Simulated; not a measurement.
InAgS2 (R-3m): the band gap by level of theory

All numbers come from an electronic-structure code. Calculated for a static, non-magnetic cell.

Structure: a 4-atom cell of InAgS2 started from a crystallographic database, at its r2SCAN minimum. It is trigonal, R-3m (No. 166); conventional cell a = 3.788 Å, c = 19.270 Å, 19.95 Å³ an atom. Around In lie 6 S at 2.65 Å; around Ag lie 6 S at 2.78 Å; around S lie 3 In at 2.65 Å and 3 Ag at 2.78 Å.

```cif
data_structure
_symmetry_space_group_name_H-M 'R-3m:H'
_symmetry_Int_Tables_number 166
_cell_length_a 3.7875
_cell_length_b 3.7875
_cell_length_c 19.2697
_cell_angle_alpha 90.000
_cell_angle_beta 90.000
_cell_angle_gamma 120.000
_cell_volume 239.39
loop_
_atom_site_label
_atom_site_type_symbol
_atom_site_symmetry_multiplicity
_atom_site_Wyckoff_symbol
_atom_site_fract_x
_atom_site_fract_y
_atom_site_fract_z
_atom_site_occupancy
In1 In 3 a 0.00000 0.00000 0.00000 1
Ag1 Ag 3 b 0.66667 0.33333 0.83333 1
S1 S 6 c 0.00000 0.00000 0.74422 1
```

Relaxed lattice by functional, symmetry kept:
```csv
functional,k mesh,a (Å),c (Å),volume (Å³/atom)
PBE,8×8×8,3.821,19.325,20.36
r2SCAN,8×8×8,3.788,19.270,19.95
PBEsol,8×8×8,3.760,18.783,19.16
```

On this one geometry the levels give:

| level | k mesh | gap (eV) | kind | edges | least direct gap (eV) | rough cost |
| --- | --- | --- | --- | --- | --- | --- |
| PBE+SOC | 8×8×8 | 0.09 | indirect | (-0.096, 0.169, -0.266) → (-0.109, 0.427, 0.427) | 0.27 | 70 core-seconds |
| r2SCAN | 8×8×8 | 0.40 | indirect | (-0.096, 0.169, -0.266) → F | 0.43 | 25 core-seconds |
| HSE06 | 6×6×6 | 0.91 | direct | F | 0.91 | 16 core-minutes |

PBE+SOC: smearing of 0.02 eV; the others have fixed occupations.
Wave cutoffs: 420 eV, 500 eV (r2SCAN).
Points off the special ones are mesh points or PBE's searched band edges, reused at the other levels. PBE's own run along the path (0.17 eV) came before the search for the edges and missed one, so it isn't listed. Gaps under 0.1 eV (PBE+SOC) can't be told from a closed one: the bands may be in normal order or already inverted, which a gap's size doesn't show.
Costs come from shared machines and give only the order.

The HSE06 gap is direct at F: 0.91 eV.

Direct and least gap lie within 0.04 eV at some levels, so the kind of gap isn't settled.

Only the levels marked +SOC include spin-orbit coupling.

Coordinates of k points refer to the reciprocal vectors of the primitive cell of the runs.
